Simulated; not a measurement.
**SCF questions for FeS$_{2}$**

We look at FeS$_{2}$: an experimental structure (space group Pa-3), with 12 atoms per cell. Sizeable forces remain on the atoms, so the positions aren't those of the computed minimum. The computed pressure is over 10 GPa in size, so the cell is far from the computed equilibrium volume (the chosen U may not suit it). Source: COD entry 9015842; the sample's temperature and pressure aren't taken into account, and it need not be the stable phase.

```yaml
crystal:
  lattice:
    - [5.41400, 0.00000, 0.00000]
    - [0.00000, 5.41400, 0.00000]
    - [0.00000, 0.00000, 5.41400]
  atoms:
    - { symbol: Fe, position: [0.00000, 0.00000, 0.00000] }
    - { symbol: Fe, position: [0.50000, 0.00000, 0.50000] }
    - { symbol: Fe, position: [0.50000, 0.50000, 0.00000] }
    - { symbol: Fe, position: [0.00000, 0.50000, 0.50000] }
    - { symbol: S, position: [0.62500, 0.62500, 0.62500] }
    - { symbol: S, position: [0.87500, 0.37500, 0.12500] }
    - { symbol: S, position: [0.12500, 0.87500, 0.37500] }
    - { symbol: S, position: [0.37500, 0.12500, 0.87500] }
    - { symbol: S, position: [0.37500, 0.37500, 0.37500] }
    - { symbol: S, position: [0.12500, 0.62500, 0.87500] }
    - { symbol: S, position: [0.87500, 0.12500, 0.62500] }
    - { symbol: S, position: [0.62500, 0.87500, 0.12500] }
```

Numbers behind element symbols give the atom's place in this list.

Theory: DFT, PBE+U, PAW, plane waves, scalar-relativistic.

* Hubbard term (Dudarev form): U − J = 3.1 eV on Fe d, on Löwdin-orthonormalised all-electron atomic orbitals
* Plane-wave cutoff: 420 eV
* k-point mesh: 4×4×4 (Γ-centred)
* Occupations: Gaussian smearing, 0.05 eV
* Valence electrons: 112
* Spin: collinear, starting moments Fe1 4.00, Fe2 4.00, Fe3 4.00, Fe4 4.00 μB

The total moment includes the space between the atomic spheres.

The starting density is a sum of atomic densities. β is the mixing step of the charge; the magnetisation has a step of its own, which the program sets unless it is named.

A static U favours moments and orbital order; the result depends on U and need not be the measured state. Only one magnetic start was run, with no search, so the state need not be the lowest.

Default run: converged in 14 iterations, ferromagnetic, site moments Fe1 1.86, Fe2 1.86, Fe3 1.86, Fe4 1.86 μB, total 7.42 μB per cell, no gap on the k-mesh. The search for lower states is off, and runs that name a mixer don't switch to direct minimisation.

**Question.** Change to Broyden, β 0.9, history 8, no preconditioner (limit 70 iterations). Does it converge, and to what?

**Answer.** Converged in 22 iterations: the same free energy.

**Question.** Outcome with cutoff 250 eV (limit 70 iterations)?

**Answer.** Converged in 15 iterations: free energy shifted by +1005 meV/atom, so these numbers say nothing of the material, forces change by up to 0.216 eV/Å, pressure 22.8 GPa against 18.2, moments Fe1 1.96, Fe2 1.96, Fe3 1.96, Fe4 1.96 μB against Fe1 1.86, Fe2 1.86, Fe3 1.86, Fe4 1.86.

**Question.** Outcome with Fermi–Dirac width 0.01 eV, no switch to direct minimisation (limit 70 iterations)?

**Answer.** Converged in 13 iterations: free energy shifted by +0.2 meV/atom, zero-width estimate unchanged, forces change by up to 0.002 eV/Å.

**Question.** Rank these settings by the iterations they needed, fewest first.
A. Anderson, β 0.02, history 12, no preconditioner
B. default SCF settings
C. Broyden, β 0.9, history 8, no preconditioner

**Answer.** B (14), C (22), A (40).

The run was started with:
```sh
dft run input.yaml --threads 2 --pin off --max-ram 5120MiB --backend cpu --events-out ev --progress --plain --runs-dir out
```

Machine: 2 threads of Arm Neoverse V2, on a shared host.

**Question.** About how long does the default run take there, and how much memory does it need?

**Answer.** 12 s, 0.63 GiB (14 iterations, 11 k-points after symmetry).
